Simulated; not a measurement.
# SiO2 (P3_121): relaxation of cell and atoms with LDA

Aim: the relaxation of cell and atoms of SiO2 with LDA.

Program: an electronic-structure code. These are calculated values, not measurements. Logs are shortened: lines on timing, memory, paths and dates and some standing lists are left out, and cuts for length are marked.

## 1. The structure

It takes space group P3_121 (No. 152, trigonal). Conventional cell: a = 4.915 Å, b = 4.915 Å, c = 5.431 Å, α = 90.00°, β = 90.00°, γ = 120.00°. Si (site symmetry 2) has 4 O at 1.61 to 1.62 Å as nearest neighbours. Around O (site symmetry 1) lie 2 Si at 1.61 to 1.62 Å.

The cell comes from a database or a generator and needn't be the stable form of this composition.

## 2. Relaxation of cell and atoms, LDA

input.yaml reads:

```yaml
crystal:
  lattice:
    - [4.9149661767, 0.0, 0.0]
    - [-2.4574830884, 4.2564855678, 0.0]
    - [0.0, 0.0, 5.43130114]
  atoms:
    - { symbol: Si, position: [0.46891141, 0.0, 0.3333333333] }
    - { symbol: Si, position: [0.0, 0.46891141, 0.6666666667] }
    - { symbol: Si, position: [0.53108859, 0.53108859, 0.0] }
    - { symbol: O, position: [0.85582882, 0.58660571, 0.8817756867] }
    - { symbol: O, position: [0.73077689, 0.14417118, 0.5484423533] }
    - { symbol: O, position: [0.41339429, 0.26922311, 0.21510902] }
    - { symbol: O, position: [0.14417118, 0.73077689, 0.4515576467] }
    - { symbol: O, position: [0.58660571, 0.85582882, 0.1182243133] }
    - { symbol: O, position: [0.26922311, 0.41339429, 0.78489098] }
hamiltonian:
  xc: lda
  pseudopotentials: { kind: paw }
kpoints:
  mp_grid: { grid: [6, 6, 5] }
scf:
  occupations: { method: fermi_dirac, width: 0.05 }
output:
  forces: true
  stress: true
  eigenvalues: true
relax:
  f_tol: 0.01
  max_steps: 40
  cell: { stress_tol: 0.05 }
```

Potentials or basis: built-in PAW.

The run is started by

```bash
$ dft run input.yaml --threads 4 --pin off --max-ram 11264MiB --backend cpu --events-out ev --progress --plain --runs-dir out
```

What it wrote:

```text
Warning: RAYON_NUM_THREADS=4 ignored (pool sized by the plan → 4); use --threads N
Engine: dft, aarch64-unknown-linux-gnu
Pseudopotentials: kind: paw
Pseudopotential: Si, paw, valence charge 4, recommended cutoff 420 eV (normal), Si.paw
Pseudopotential: O, paw, valence charge 6, recommended cutoff 420 eV (normal), O.paw
Functional definition: SPW92
  exchange = slater_x
  correlation = pw_c
Crystal: 9 atoms, lattice volume = 113.625 Å³
Basis set: ecut = 420 eV, 2209 PW (Γ)
Bands: 33, of which v1, the nominal top of the filled ones, is band 24 counted from 1 (23 counted from 0)
Symmetry: 6 space group operations
Space group: P3121 (ITA 152), of the structure as read, at distance tolerance 4.8e-5 Å
k-points: 27 of 180 (time reversal used)
Non-local potential: Si, projectors of the file, l = 0: 2, l = 1: 2, l = 2: 2
Non-local potential: O, projectors of the file, l = 0: 2, l = 1: 2, l = 2: 1
PAW form: soft (Blöchl's): semilocal exchange-correlation on the pseudo side does not see the compensation charge
PAW frozen core: Si, regenerated for the run's functional, and the local potential with it (the file was generated under x = pbe(κ = 0.804, μ = 0.2195149727645171), c = pbe(β = 0.06672455060314922))
PAW frozen core: O, regenerated for the run's functional, and the local potential with it (the file was generated under x = pbe(κ = 0.804, μ = 0.2195149727645171), c = pbe(β = 0.06672455060314922))
PAW one-centre angular grid: Si, 110 points (default); XC on 64 Gauss nodes
PAW one-centre angular grid: O, 110 points (default); XC on 64 Gauss nodes
Initial density: superposition of atomic densities (neutral atoms: chi_scale 0, normalization atom), corrected by the library's trained network
Initial wavefunctions: pseudopotential atomic-orbital guess
Functional: x = slater, c = lda
SCF iter   1: F=—  HF=-5168.204526 eV  |F-HF|=—  |Δ(HF+E_count)|=         —  Δρ=1.39e-2  dr2=1.98e-1  ethr=1.77e-3  ⟨swp⟩=6.8  Hψ=4912  notcnv=0  defer=22
preconditioner: auto → Resta (q_TF=auto, 2.363 Å⁻¹)  ε∞=3.1  [insulator: Δε(μ)=5.546 eV  Ē_g=16.511 eV  σ=0.050 eV  W_gap=1.00  n_scr=22 (ndim 8)  ℏωp=24.1 eV  f_vac=0.113  D(μ)=0.00/eV (n_scr^D=0)  ε∞_Penn≈3.1]
SCF iter   2: F=—  HF=-5168.148512 eV  |F-HF|=—  |Δ(HF+E_count)|=   5.60e-2  Δρ=3.66e-3  dr2=5.63e-3  ethr=4.12e-4  ⟨swp⟩=2.1  Hψ=1719  notcnv=0  defer=72
SCF iter   3: F=—  HF=-5168.147092 eV  |F-HF|=—  |Δ(HF+E_count)|=   1.42e-3  Δρ=1.71e-3  dr2=2.08e-3  ethr=1.17e-5  ⟨swp⟩=2.9  Hψ=1305  notcnv=0  defer=72
SCF iter   4: F=—  HF=-5168.146535 eV  |F-HF|=—  |Δ(HF+E_count)|=   5.57e-4  Δρ=1.56e-4  dr2=3.45e-5  ethr=4.34e-6  ⟨swp⟩=2.0  Hψ=1305  notcnv=0  defer=72
SCF iter   5: F=—  HF=-5168.146551 eV  |F-HF|=—  |Δ(HF+E_count)|=   1.63e-5  Δρ=2.63e-5  dr2=6.46e-7  ethr=7.19e-8  ⟨swp⟩=2.6  Hψ=1482  notcnv=0  defer=72
SCF iter   6: F=-5168.146551 eV  HF=-5168.146551 eV  |F-HF|=3.19e-8  |Δ(HF+E_count)|=   3.66e-7  Δρ=5.11e-6  dr2=2.58e-8  ethr=2.08e-10  ⟨swp⟩=11.6  Hψ=4331  notcnv=0
SCF 1 converged in 6 iterations: F = -5168.146551 eV  dr2 = 2.58e-8
relax step   1: F+E_penalty+E_count = -5168.14655147 eV  Δ(F+E_penalty+E_count) = +0.000e0 eV  max|allowed force component| = 5.494e-2 eV/Å  Δτ_max = 0.0000 Å  P = -1.999 GPa  Ω = 113.625 Å³  (6 SCF iters, dr2 threshold 1.00e-7 eV, accepted)
Crystal: 9 atoms, lattice volume = 112.918 Å³
Basis set: ecut = 420 eV, 2197 PW (Γ)
Initial density: handed on by an earlier stage of this run
Initial wavefunctions: those handed on with the density
iter 1 solved again at ethr=3.94e-6 eV; its pass at ethr=3.10e-3 eV (dr2=1.89e-3 eV) is discarded
SCF iter   1: F=—  HF=-5168.156959 eV  |F-HF|=—  |Δ(HF+E_count)|=         —  Δρ=1.27e-3  dr2=1.59e-3  ethr=3.94e-6  ⟨swp⟩=3.2  Hψ=4140  notcnv=0
preconditioner: auto → Resta (q_TF=auto, 2.366 Å⁻¹)  ε∞=3.1  [insulator: Δε(μ)=5.754 eV  Ē_g=16.697 eV  σ=0.050 eV  W_gap=1.00  n_scr=22 (ndim 8)  ℏωp=24.2 eV  f_vac=0.094  D(μ)=0.00/eV (n_scr^D=0)  ε∞_Penn≈3.1]
SCF iter   2: F=—  HF=-5168.156465 eV  |F-HF|=—  |Δ(HF+E_count)|=   4.94e-4  Δρ=4.51e-4  dr2=1.47e-4  ethr=3.30e-6  ⟨swp⟩=2.0  Hψ=1377  notcnv=0
SCF iter   3: F=—  HF=-5168.156422 eV  |F-HF|=—  |Δ(HF+E_count)|=   4.39e-5  Δρ=2.03e-4  dr2=4.23e-5  ethr=3.07e-7  ⟨swp⟩=1.0  Hψ=891  notcnv=0
SCF iter   4: F=-5168.156409 eV  HF=-5168.156408 eV  |F-HF|=1.96e-7  |Δ(HF+E_count)|=   1.32e-5  Δρ=2.85e-5  dr2=6.11e-7  ethr=1.87e-9  ⟨swp⟩=6.5  Hψ=5032  notcnv=0
[... 58 lines left out ...]
relax step   7: F+E_penalty+E_count = -5168.16348565 eV  Δ(F+E_penalty+E_count) = -3.078e-3 eV  max|allowed force component| = 7.168e-4 eV/Å  Δτ_max = 0.0086 Å  P = -0.016 GPa  Ω = 110.162 Å³  energy of the carried Pulay correction = +2.697e-3 eV  (5 SCF iters, dr2 threshold 1.39e-7 eV, accepted)
iter 1 solved again at ethr=1.65e-7 eV; its pass at ethr=3.10e-3 eV (dr2=7.92e-5 eV) is discarded
SCF iter   1: F=—  HF=-5168.160782 eV  |F-HF|=—  |Δ(HF+E_count)|=         —  Δρ=4.80e-5  dr2=4.01e-7  ethr=1.65e-7  ⟨swp⟩=3.3  Hψ=7429  notcnv=0
preconditioner: auto → Resta (q_TF=auto, 2.376 Å⁻¹)  ε∞=3.1  [insulator: Δε(μ)=5.822 eV  Ē_g=16.757 eV  σ=0.050 eV  W_gap=1.00  n_scr=22 (ndim 8)  ℏωp=24.5 eV  f_vac=0.083  D(μ)=0.00/eV (n_scr^D=0)  ε∞_Penn≈3.1]
SCF iter   2: F=—  HF=-5168.160783 eV  |F-HF|=—  |Δ(HF+E_count)|=   1.21e-6  Δρ=2.22e-5  dr2=1.05e-7  ethr=8.36e-10  ⟨swp⟩=2.0  Hψ=1377  notcnv=0
SCF iter   3: F=—  HF=-5168.160783 eV  |F-HF|=—  |Δ(HF+E_count)|=   1.71e-8  Δρ=7.90e-6  dr2=1.23e-8  ethr=2.19e-10  ⟨swp⟩=2.0  Hψ=1375  notcnv=0
SCF iter   4: F=—  HF=-5168.160783 eV  |F-HF|=—  |Δ(HF+E_count)|=   3.39e-9  Δρ=5.27e-7  dr2=5.19e-10  ethr=2.55e-11  ⟨swp⟩=2.0  Hψ=1539  notcnv=0
SCF iter   5: F=-5168.160783 eV  HF=-5168.160783 eV  |F-HF|=1.09e-11  |Δ(HF+E_count)|=  1.44e-10  Δρ=1.73e-7  dr2=2.01e-11  ethr=1.00e-12  ⟨swp⟩=6.6  Hψ=3436  notcnv=0
SCF 8 converged in 5 iterations: F = -5168.160783 eV  dr2 = 2.01e-11
relax step   8: F+E_penalty+E_count = -5168.16078349 eV  Δ(F+E_penalty+E_count) = +2.702e-3 eV  max|allowed force component| = 6.878e-4 eV/Å  Δτ_max = 0.0000 Å  P = -0.038 GPa  Ω = 110.162 Å³  stress off target by 3.99e-2 GPa  SCF on the basis re-selected at this cell (its energy is not comparable with the rows above)  (5 SCF iters)
basis re-selected at this cell: Δ(F+E_penalty+E_count) = +2.702e-3 eV, ΔP = -0.021 GPa vs the last step (what re-selecting the basis moved, of the pressure what is left beyond the Pulay correction that the steps carried, after the strain that the cell walked since its last selection, with what the two solves' SCF thresholds leave and, on support functions, any second-order correction that the steps lacked; it is no measure of the basis error at this ecutwfc). This SCF's stress stands 3.99e-2 GPa from its target on what of the cell is left free (relax.cell.stress_tol is 5.00e-2 GPa) and its largest allowed force component is 6.88e-4 eV/Å (relax.f_tol is 1.00e-2 eV/Å): within both
SCF converged after 5 iterations
Free energy (F): -5168.160783 eV
Harris-Foulkes:  -5168.160783 eV  (|F-HF|=1.09e-11)
Internal energy: -5168.160783 eV  (E = F + TS)
E sigma→0 (E₀):  -5168.160783 eV
Fermi energy:    5.448432 eV
--- Per-component energies (eV) ---
  E_band       = -206.545718
  E_kinetic    = 1202.357109
  E_local      = -2885.263597  (includes V_loc(G=0)·N_el)
  E_nonlocal   = 376.815745
  E_hartree    = 1021.808490
  E_xc         = -602.895714
  E_vxc        = -705.593722  (∫ρ·V_xc dr)
  E_paw        = -2349.122467  (= ΣΔE_a)
  E_vpaw       = -238.494005  (= ΣTr[D̂ρ^β])
  E_aug_tail   = 0.015937  (compensation charges beyond the density's cutoff)
  E_ewald      = -1932.710809
  E_core_change = 0.834521  (= ΣΔE_core)
  E_smearing   = -0.000000  (= −TS)
  E_closure    = 0.000000  (closes the sum)
  Σ components = -5168.160783   (vs F -5168.160783, Δ=0.00e0)
--- Forces (eV/Å), atoms counted from 1 ---
  atom   1  Si    -0.00058578    -0.00000000     0.00000000
  atom   2  Si     0.00029289    -0.00050730     0.00000000
  atom   3  Si     0.00029289     0.00050730    -0.00000000
  atom   4  O      0.00023618     0.00003909     0.00068781
  atom   5  O     -0.00008423    -0.00022408     0.00068781
  atom   6  O     -0.00015195     0.00018499     0.00068781
  atom   7  O     -0.00015195    -0.00018499    -0.00068781
  atom   8  O     -0.00008423     0.00022408    -0.00068781
  atom   9  O      0.00023618    -0.00003909    -0.00068781
  max |Σ_I F_I| component: 3.93e-17 eV/Å
--- Stress (GPa, compression-positive) ---
       -0.039945       0.000000      -0.000000
        0.000000      -0.039945       0.000000
       -0.000000       0.000000      -0.032986
  P = ⅓ Tr σ = -0.0376 GPa (-0.376 kbar)
--- Band table (eV; the first three rows and the last of 27) ---
  k-point 0: bands = ["-16.7701", "-15.1569", "-15.1569", "-14.4546", "-14.4493", "-14.4493", "-5.7295", "-5.7295", "-3.0130", "-2.9322", "-2.7737", "-2.7737", "-0.5808", "-0.5808", "-0.2613", "-0.0189", "0.9969", "0.9969", "1.0542", "1.4021", "1.4021", "1.6109", "2.1592", "2.1592", "8.2770", "11.5127", "11.5127", "12.1567", "12.1567", "13.3251", "13.9645", "14.5530", "14.6605"]
  k-point 1: bands = ["-16.6869", "-15.6242", "-14.7605", "-14.4605", "-14.4564", "-14.4336", "-6.3911", "-4.9182", "-3.1650", "-3.0093", "-2.9680", "-2.4770", "-0.6803", "-0.3625", "-0.2127", "0.1252", "0.8172", "0.9038", "0.9884", "1.0703", "1.3595", "1.7256", "2.2124", "2.3228", "8.6816", "11.3541", "11.5395", "11.7235", "12.4683", "13.1834", "13.6157", "14.3277", "14.5065"]
  k-point 2: bands = ["-16.4464", "-16.0765", "-14.5285", "-14.4634", "-14.4605", "-14.4221", "-6.7646", "-4.1261", "-3.5176", "-3.1296", "-3.0996", "-2.2381", "-0.4969", "-0.2583", "-0.1731", "0.3128", "0.5641", "0.5719", "0.7922", "0.9773", "1.1997", "2.0105", "2.2840", "2.3602", "9.6741", "10.8200", "11.2982", "11.6287", "12.3484", "12.8857", "13.7731", "13.9667", "14.0860"]
  k-point 26: bands = ["-16.1213", "-15.5996", "-15.3706", "-14.5792", "-14.5331", "-14.4973", "-5.4218", "-4.9385", "-4.0635", "-2.7896", "-2.5473", "-2.5211", "-0.8904", "-0.4265", "-0.4160", "0.4425", "0.4939", "0.5408", "1.3491", "1.3996", "1.5229", "1.7900", "1.8329", "2.0029", "11.3802", "11.8111", "11.9937", "12.2896", "12.3905", "12.5267", "13.3442", "13.3514", "13.8718"]
--- Relaxed structure (6 steps of the walk, 6 accepted, 2 SCFs on fresh bases) ---
  F+E_penalty+E_count = -5168.16078349 eV   max|allowed force component| = 6.878e-4 eV/Å   (the final SCF, on the basis selected at the relaxed cell)
  cell:  # Å, volume = 110.1624 Å³
    - [4.868452541685111, 2.8594319108606805e-11, -3.3595220207740058e-18]
    - [-2.4342262708673195, 4.216203578203928, 3.3595220207512185e-18]
    - [-3.7124519529287264e-18, 2.1433851343188033e-18, 5.366865818622936]
  atoms:
    - { symbol: Si, position: [0.46498966876495046, -8.977214368664178e-20, 0.33333333333333337] }
    - { symbol: Si, position: [-2.7416663275080433e-17, 0.46498966876495046, 0.6666666666666667] }
    - { symbol: Si, position: [0.5350103312350495, 0.5350103312350494, -3.548819111917675e-20] }
    - { symbol: O, position: [0.8644710007085656, 0.588751452958655, 0.8875523144752284] }
    - { symbol: O, position: [0.7242804522500896, 0.1355289992914345, 0.5542189811418952] }
    - { symbol: O, position: [0.41124854704134495, 0.27571954774991037, 0.22088564780856176] }
    - { symbol: O, position: [0.13552899929143453, 0.7242804522500896, 0.4457810188581049] }
    - { symbol: O, position: [0.5887514529586553, 0.8644710007085658, 0.11244768552477157] }
    - { symbol: O, position: [0.2757195477499105, 0.41124854704134495, 0.7791143521914383] }
```

It took 24 s on 4 threads of Arm Neoverse V1, shared host; peak memory 0.4 GiB.

Results:

```yaml
Free_energy: -5168.1608 eV
Relaxed_volume: 12.24 Å³/atom
Relaxed_cell: a = 4.868 Å, b = 4.868 Å, c = 5.367 Å, α = 90.00°, β = 90.00°, γ = 120.00°
Space_group_after_relaxing_to_0.05_Å: P3_121 (No. 152)
Energy_gained_by_relaxing: 1.6 meV/atom
Ionic_steps: 8
Pressure_after_relaxing: 0.0 GPa
Band_gap_on_the_k_mesh: 5.82 eV, indirect (least direct gap 6.12 eV)
```

The path:
```tsv
step	energy change (eV)	largest force (eV/Å)	volume (Å³)
1	0.0000	0.0599	113.63
2	-0.0099	0.0160	112.92
3	-0.0176	0.0413	112.00
4	-0.0263	0.0069	110.89
5	-0.0275	0.0062	110.67
6	-0.0139	0.0063	110.67
7	-0.0169	0.0008	110.16
8	-0.0142	0.0007	110.16
```

Final structure:
```cif
data_structure
_symmetry_space_group_name_H-M 'P 1'
_symmetry_Int_Tables_number 1
_cell_length_a 4.8685
_cell_length_b 4.8685
_cell_length_c 5.3669
_cell_angle_alpha 90.000
_cell_angle_beta 90.000
_cell_angle_gamma 120.000
_cell_volume 110.16
loop_
_atom_site_label
_atom_site_type_symbol
_atom_site_fract_x
_atom_site_fract_y
_atom_site_fract_z
_atom_site_occupancy
Si1 Si 0.46499 0.00000 0.33333 1
Si2 Si 0.00000 0.46499 0.66667 1
Si3 Si 0.53501 0.53501 0.00000 1
O1 O 0.86447 0.58875 0.88755 1
O2 O 0.72428 0.13553 0.55422 1
O3 O 0.41125 0.27572 0.22089 1
O4 O 0.13553 0.72428 0.44578 1
O5 O 0.58875 0.86447 0.11245 1
O6 O 0.27572 0.41125 0.77911 1
```

Caveat: odd divisions of the mesh miss points on the zone boundary, where band edges often lie, so the gap on the mesh can be too wide; the plane-wave basis is chosen anew once the cell has moved, so the energies of steps on either side of that aren't comparable; the pressure holds a Pulay correction of +0.9 GPa for the finite cutoff; the PAW data sets come from PBE, with cores solved anew for the run's functional, which leaves a small shift of forces and pressure.
